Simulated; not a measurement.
# GdCo3B2 (P6/mmm): other levels of theory at one geometry

The task here is to estimate one member of a computed series from the others.

Program: an electronic-structure code. Level of theory: DFT at several levels, plane waves, PAW. These are calculated values, not measurements.

1 further run of the same task is left out (set aside as unsound or not needed).

### The starting structure

Symmetry: P6/mmm, No. 191, hexagonal system. The conventional cell has a = 5.032 Å, b = 5.032 Å, c = 3.020 Å, α = 90.00°, β = 90.00°, γ = 120.00°. Gd (site symmetry 6/mmm) has 6 B at 2.91 Å and 12 Co at 2.93 Å and 2 Gd at 3.02 Å as nearest neighbours. Around Co (site symmetry mmm) lie 4 B at 2.10 Å. Around B (site symmetry -6m2) lie 6 Co at 2.10 Å and 3 Gd at 2.91 Å.

As a file:

```
CELL_PARAMETERS angstrom
5.03193 0.00000 0.00000
-2.51597 4.35778 0.00000
0.00000 0.00000 3.02039
ATOMIC_POSITIONS crystal
Gd 0.00000 0.00000 0.00000
Co 0.50000 0.00000 0.50000
Co 0.50000 0.50000 0.50000
Co 0.00000 0.50000 0.50000
B 0.33333 0.66667 0.00000
B 0.66667 0.33333 0.00000
```

An earlier run at PBE+U (U_eff = 6 eV on Gd 4f) left this cell at 11.039 Å³/atom and 0.00 GPa (6×6×8 mesh), no gap, moments in the atoms' spheres Gd 7.06; Co -0.12 μB.

Levels to run: PBE+U with U = 7 eV on Gd 4f; PBE+U with U = 3 eV on Gd 4f; PBE+U+SOC with U = 6 eV on Gd 4f, moments along [001]; HSE06; PBE+U+SOC with U = 6 eV on Gd 4f, moments along [111]. Hardware: 4 threads of Arm Neoverse V2, shared host.

Set-up of the first run:

Input file input.yaml:

```yaml
crystal:
  lattice:
    - [5.0319326306, 0.0, 0.0]
    - [-2.5159663153, 4.3577814882, 0.0]
    - [0.0, 0.0, 3.0203860162]
  atoms:
    - { symbol: Gd, position: [0.0, 0.0, 0.0], spin: 7.76 }
    - { symbol: Co, position: [0.5, 0.0, 0.5], spin: -0.13 }
    - { symbol: Co, position: [0.5, 0.5, 0.5], spin: -0.13 }
    - { symbol: Co, position: [0.0, 0.5, 0.5], spin: -0.13 }
    - { symbol: B, position: [0.3333333333, 0.6666666667, 0.0] }
    - { symbol: B, position: [0.6666666667, 0.3333333333, 0.0] }
basis:
  ecutwfc: 420
  ecutrho_ratio: 4
kpoints:
  mp_grid: { grid: [6, 6, 8] }
hamiltonian:
  xc: pbe
  hubbard: { sites: [{ species: Gd, l: f, u_eff: 7.0 }] }
scf:
  occupations: { method: gaussian, width: 0.05 }
  lower_state_search: "off"
output:
  forces: true
  stress: true
  eigenvalues: true
  populations: true
  hubbard: { sites: [{ species: Gd, l: f }] }
  dos: { projected: true, de: 0.02 }
magnetization:
  spin_polarized: true
checkpoint:
  read: start.run
  write: ck
  compress: false
  write_wavefunctions: false
  write_every: 100000
```

start.run holds the state of a PBE+U run on this cell.

Started as:

```console
$ dft run input.yaml --threads 4 --pin off --max-ram 8192MiB --backend cpu --events-out ev --progress --plain --runs-dir out
```

Steps of the session up to this table: PBE+U with U = 7 eV on Gd 4f; PBE+U with U = 3 eV on Gd 4f; Seeding on a coarse mesh: PBE+U+SOC with U = 6 eV on Gd 4f, moments along [001]; PBE+U+SOC with U = 6 eV on Gd 4f, moments along [001]; HSE06; Seeding on a coarse mesh: PBE+U+SOC with U = 6 eV on Gd 4f, moments along [111]; PBE+U+SOC with U = 6 eV on Gd 4f, moments along [111].

One of the session's tables, all rows but one given; the rest of the session is left out.

| level | pressure (GPa) | largest spin moment (μB) |
| --- | --- | --- |
| PBE+U with U = 6 eV on Gd 4f | 0.0 | 7.06 |
| PBE+U with U = 3 eV on Gd 4f | ? | ? |
| PBE+U with U = 7 eV on Gd 4f | 0.1 | 7.06 |
| PBE+U+SOC with U = 6 eV on Gd 4f, moments along [001] | -0.1 | 7.00 |
| PBE+U+SOC with U = 6 eV on Gd 4f, moments along [111] | -0.1 | 7.00 |
| HSE06 | -3.1 | 7.18 |

Q: Estimate the row for PBE+U with U = 3 eV on Gd 4f from the others.

**Answer.** pressure (GPa): -0.5; largest spin moment (μB): 7.02. In the column «pressure (GPa)» it lies between HSE06 (-3.1) and PBE+U+SOC with U = 6 eV on Gd 4f, moments along [001] (-0.1).

The pressure runs from -3.1 GPa (HSE06) to 0.1 GPa (PBE+U with U = 7 eV on Gd 4f); a negative pressure means that level wants a smaller cell, a positive one a larger cell. The runs with HSE06 read the same PAW datasets as PBE, not ones made for them. Runs that start from the base's state can stay on it, so another U may have a lower state that wasn't reached. Total energies of different levels have different zeros and can't be compared.

Caveats from the session: Warnings in the runs' records: filled band counts differ across k points, stress scf threshold loose, stability check not made, stress exchange threshold loose.

Time and hardware: 8 timed runs behind this (inputs of 6 atoms) took 7.2 s to 5.9 min of wall time each (median 44 s), on 4 threads of Arm Neoverse V2. Of these: PBE+U single point (2 runs), 7.2 s each; PBE+U single point with spin-orbit coupling (4 runs), 23 s to 4.2 min each; HSE06 single point, 5.9 min. The times give a sense of scale, and aren't a controlled comparison. The machines were shared, and the program was a development build.
